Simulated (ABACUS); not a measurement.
The system is MgTe.

```
Te Mg
1.0
     0.00000    2.97240    2.97240
     2.97240    0.00000    2.97240
     2.97240    2.97240    0.00000
Te Mg
1 1
Direct
  0.50000 0.50000 0.50000
  0.00000 0.00000 0.00000
```

The cell comes from a database or a generator and needn't be the stable form of this composition.

| Quantity | Value |
| --- | --- |
| Program | ABACUS 3.10.1 |
| Task | relaxation of cell and atoms |
| Functional | PBE |
| Dispersion | D3(BJ) |
| Potentials or basis | PseudoDojo NC SR 0.4.1 PBE standard |
| Cutoff | 1143 eV |
| Density cutoff | 4572 eV |
| Basis | plane waves |
| k mesh | 6 × 6 × 6 |
| Occupations | fermi-dirac, width 0.05 eV |
| Spin | no spin polarisation |

At the start: pressure -1.6 GPa; volume 26.26 Å³/atom.

**Question.** Where does the relaxation end?

**Answer.** Over 3 steps the energy falls by 4.4 meV/atom and the volume is 25.41 Å³/atom (-3.2 %); space group Fm-3m (No. 225, to 0.05 Å).

The path:
```tsv
step	energy change (eV)	largest force (eV/Å)	pressure (GPa)	volume (Å³)
1	0.0000	0.0000	-1.62	52.52
2	-0.0084	0.0000	0.38	50.45
3	-0.0088	0.0000	0.00	50.82
```

Final structure:
```cif
data_structure
_symmetry_space_group_name_H-M 'P 1'
_symmetry_Int_Tables_number 1
_cell_length_a 4.1576
_cell_length_b 4.1576
_cell_length_c 4.1576
_cell_angle_alpha 60.000
_cell_angle_beta 60.000
_cell_angle_gamma 60.000
_cell_volume 50.82
loop_
_atom_site_label
_atom_site_type_symbol
_atom_site_fract_x
_atom_site_fract_y
_atom_site_fract_z
_atom_site_occupancy
Te1 Te 0.50000 0.50000 0.50000 1
Mg1 Mg 0.00000 0.00000 0.00000 1
```

Cost: the PBE+D3(BJ) cell relaxation behind this (2 atoms in its input) needed 13 s of wall time on 4 MPI ranks of Intel Xeon at 2.6 GHz (Ice Lake). Launch command: `OMP_NUM_THREADS=1 mpirun -np 4 abacus > log`. The host was shared with other jobs, which can slow a run.
